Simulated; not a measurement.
Crystals of one type (F-43m): Bulk modulus and equilibrium volume per atom

All results are calculated. Energy against volume at fixed shape and fractional coordinates by the named method, from the given cell, third-order Birch-Murnaghan fit where the minimum lies in the range, no spin or spin-orbit, a sheet repeats along a, b.

Settings of every row: method PBE; periodic directions 3; potentials PAW; wave cutoff 420 eV.

Limits: cells from prototypes or lists of computed structures, which needn't be the stable phases (CaO, HgO, SnO, SrO, PbO, BaO, GeS, PbS); cells and atoms come from relaxations with PBE.

Limits of some rows: the entry's cell lengths or inner coordinates differ somewhat from later room-temperature determinations (ZnS).

Each row is one crystal in space group F-43m (No. 216) with 2 atoms in the cell and the same ratio of atoms; x is the equilibrium volume per atom, y the bulk modulus.

```
row  formula  k mesh  smearing width (eV)  equilibrium volume per atom (Å³)  bulk modulus (GPa)
  1      CaO   8x8x8                    0                            18.023                75.6
  2      HgO   8x8x8                 0.02                            18.535                80.3
  3      ZnS   6x6x6                    0                            20.168                69.5
  4      SnO   6x6x6                 0.02                            20.579                   ?
  5      SrO   6x6x6                    0                            22.110                60.5
  6      PbO   6x6x6                    0                            22.716                62.7
  7      CdS   6x6x6                    0                            26.025                53.4
  8      BaO   6x6x6                    0                            26.356                49.3
  9      GeS   6x6x6                 0.02                            28.368                41.0
 10      PbS   6x6x6                    0                            36.718                35.2
```

Question: what bulk modulus should SnO (row 4) have?

Worked estimate. Within a structure type the bulk modulus often falls roughly as a power of the volume, so take logarithms of both. The shown rows have ln x = 2.892, 2.920, 3.004, 3.096, 3.123, 3.259, 3.272, 3.345, 3.603 and ln y = 4.325, 4.386, 4.241, 4.103, 4.138, 3.978, 3.898, 3.714, 3.561. The means are 3.168 and 4.038; the sums about them are S_xx = 0.4114 and S_xy = -0.4929, so the exponent is -1.2, and the standard deviation about the line is 6.1 %. Row 4 has ln x = 3.024, so ln y = 4.038 − 1.2 × (3.024 − 3.168) = 4.211 and y = 67.4 GPa.

The calculation gave 62.7 GPa. The line lies 4.7 GPa too high, within two standard deviations. The line sums up these rows, a set chosen because a line describes it; it is no law, within this structure type or beyond it.

Time and hardware: 50 timed runs behind this (PBE single point; inputs of 2 atoms) needed 0.61 to 1.3 s of wall time each (median 0.78 s), on 2 threads of various Arm Neoverse and Intel Xeon processors. Launch command of the longest: `dft run input.yaml --threads 2 --pin off --max-ram 2764MiB --backend cpu --events-out ev --progress --plain --runs-dir out`. The hosts were shared, so the times are rough. The program was a development build.
